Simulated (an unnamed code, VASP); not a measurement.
## One calculation of TiS2, two programs

```
CELL_PARAMETERS angstrom
3.41200 0.00000 0.00000
-1.70600 2.95488 0.00000
0.00000 0.00000 5.69500
ATOMIC_POSITIONS crystal
Ti 0.00000 0.00000 0.00000
S 0.66667 0.33333 0.75000
S 0.33333 0.66667 0.25000
```

Alike in both runs: task single point; functional RPBE; k mesh 9 × 9 × 5; occupations gaussian, width 0.05 eV; no spin polarisation.

```csv
,VASP,unnamed code
version,VASP 6.6.1,unnamed code
potentials or method,"VASP PAW PBE potentials, release 64 (Ti_sv, S)",unnamed-code PAW
plane-wave cutoff (eV),520,420
valence electrons in the cell,24,24
```

|  | VASP | unnamed code | unnamed code less VASP |
| --- | --- | --- | --- |
| gap on the k mesh at the Fermi level (eV) | none | none | - |
| pressure (GPa) | 3.1 | 3.2 | +0.05 |
| largest component of the traceless stress (GPa) | 0.75 | 0.67 | -0.076 |
| rms of the force components (eV/Å) | 0.032 | 0.034 | +0.0018 |

Atom by atom the forces differ by 0.002 eV/Å (rms over components). A gap of «none» marks a metal or a gap that the smearing closes.

Caveats: the PAW data sets were made with another functional, which shifts forces and pressure a little (VASP); the PAW data sets come from PBE, with cores solved anew for the run's functional, which leaves a small shift of forces and pressure (unnamed code).

How long it took:

- unnamed code: 0.99 s of wall time on 2 threads of an Intel Xeon Platinum 8488C (Sapphire Rapids), started by `dft run input.yaml --threads 2 --pin off --max-ram 5632MiB --backend cpu --events-out ev --progress --plain --runs-dir out`.

Each time is that of a single run on a host shared with other jobs, which can slow it. A run may also have computed things that aren't shown. The unnamed code was a development build.
